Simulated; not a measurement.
The system is CuO (Tenorite).

```
Cu O
1.0
     2.34185   -1.71130    0.00000
     2.34185    1.71130    0.00000
    -0.85003    0.00000    5.05787
Cu O
2 2
Direct
  0.50000 0.00000 0.50000
  0.00000 0.50000 0.00000
  0.41840 0.58160 0.75000
  0.58160 0.41840 0.25000
```

Base run:

- Program: an electronic-structure code
- Functional: r2SCAN
- Potentials or basis: all-electron LAPW, scalar-relativistic
- Cutoff: 406 eV (chosen from the basis error)
- Basis error allowed: 0.002 eV/atom
- k mesh: 10 × 10 × 5
- Occupations: fermi-dirac, width 0.05 eV
- Spin: no spin polarisation

Its results: pressure -1.4 GPa; largest force 0.282 eV/Å.

**Question.** After a change of settings the same cell gave: pressure 5.7 GPa; largest force 0.259 eV/Å. Which change was it?
A. functional from r2SCAN to PBE
B. functional from r2SCAN to PBEsol
C. functional from r2SCAN to LDA

**Answer.** A.

Caveats: the run has no spin polarisation.

Time and hardware: 4 timed runs behind this (inputs of 4 atoms) took 39 to 46 s of wall time each, on 2 threads of AMD EPYC 7R13 (Zen 3). The hosts were shared, so the times are rough. The program was a development build.
